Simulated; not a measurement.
**BP: band structure with r2SCAN**

BP:

```
P B
1.0
     0.00000    2.26900    2.26900
     2.26900    0.00000    2.26900
     2.26900    2.26900    0.00000
P B
1 1
Direct
  0.75000 0.75000 0.75000
  0.00000 0.00000 0.00000
```

```json
{"Program": "unnamed code", "Task": "band structure", "Functional": "r2SCAN", "Potentials or basis": "all-electron LAPW, scalar-relativistic", "Cutoff": "281 eV (chosen from the basis error)", "Basis error allowed": "0.001 eV/atom", "k mesh": "10 × 10 × 10", "Occupations": "fermi-dirac, width 0.05 eV", "Spin": "no spin polarisation"}
```

```
Pressure                : -0.2 GPa
Band gap on the k mesh  : 1.42 eV, indirect (least direct gap 3.60 eV)
Band gap along the path : 1.41 eV, indirect (least direct gap 3.60 eV)
```

Levels at the corners of the path, in eV from the valence-band top:
```csv
point,band 7,band 8,band 9,band 10,band 11,band 12
Γ,0.00,0.00,0.00,3.60,3.60,3.60
X,-9.14,-4.36,-4.36,1.50,1.89,12.95
W,-8.62,-5.94,-5.73,5.75,7.16,7.78
K,-8.70,-6.51,-3.71,2.38,6.42,10.35
Γ,0.00,0.00,0.00,3.60,3.60,3.60
L,-9.51,-1.87,-1.87,4.10,4.98,4.98
U,-8.70,-6.51,-3.71,2.38,6.42,10.35
W,-8.62,-5.94,-5.73,5.75,7.16,7.78
```

Run time: 11 s on 1 thread of Arm Neoverse V1, on a shared host, peak memory 0.25 GiB.

r2SCAN opens gaps a little over a GGA but as a rule still falls short of measured ones.
